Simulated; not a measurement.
# SnSe2: a single-point run

Aim: a sound single-point run of SnSe2. The structure is shown as the input types it.

Program: an electronic-structure code. Level of theory: density functional or hybrid calculation with the settings of its input, plane waves. These are calculated values, not measurements.

## (1) Starting point

The structure is trigonal, space group P-3m1 (No. 164). The conventional cell has a = 3.825 Å, b = 3.825 Å, c = 6.227 Å, α = 90.00°, β = 90.00°, γ = 120.00°. Around Sn (site symmetry -3m) lie 6 Se at 2.71 Å. Se (site symmetry 3m) is surrounded by 3 Sn at 2.71 Å.

Structure file:

```
CELL_PARAMETERS angstrom
3.82516 0.00000 0.00000
-1.91258 3.31269 0.00000
0.00000 0.00000 6.22706
ATOMIC_POSITIONS crystal
Sn 0.00000 0.00000 0.00000
Se 0.33333 0.66667 0.25308
Se 0.66667 0.33333 0.74692
```

## (2) The calculation

Contents of input.yaml:

```yaml
crystal:
  lattice:
    - [3.8251638404, 0.0, 0.0]
    - [-1.9125819202, 3.3126890594, 0.0]
    - [0.0, 0.0, 6.2270561301]
  atoms:
    - { symbol: Sn, position: [0.0, 0.0, 0.0] }
    - { symbol: Se, position: [0.3333333333, 0.6666666667, 0.2530760434] }
    - { symbol: Se, position: [0.6666666667, 0.3333333333, 0.7469239566] }
kpoints:
  mp_grid: { grid: [6, 6, 4] }
hamiltonian:
  xc: pbe
scf:
  occupations: { method: methfessel_paxton, width: 1.5 }
  n_extra_bands: 4
output:
  forces: true
  stress: true
  eigenvalues: true
```

Started as:

```
$ dft run input.yaml --threads 4 --pin off --max-ram 3686MiB --backend cpu --events-out ev --progress --plain --runs-dir out
```

What happens when this is run?

This run ends as converged. That alone doesn't make the input a sound one.

The suspect setting: scf.occupations.width is 1.5. Occupations are smeared over electronvolts, wider than many features of the bands.

To check: set scf.occupations.width to 0.2.

Time and hardware: of two timed runs behind this (inputs of 3 atoms), the shorter took 1.6 s of wall time and the longer 2.1 s, on 4 threads of Arm Neoverse N1. The hosts were shared with other jobs. The program was a development build.
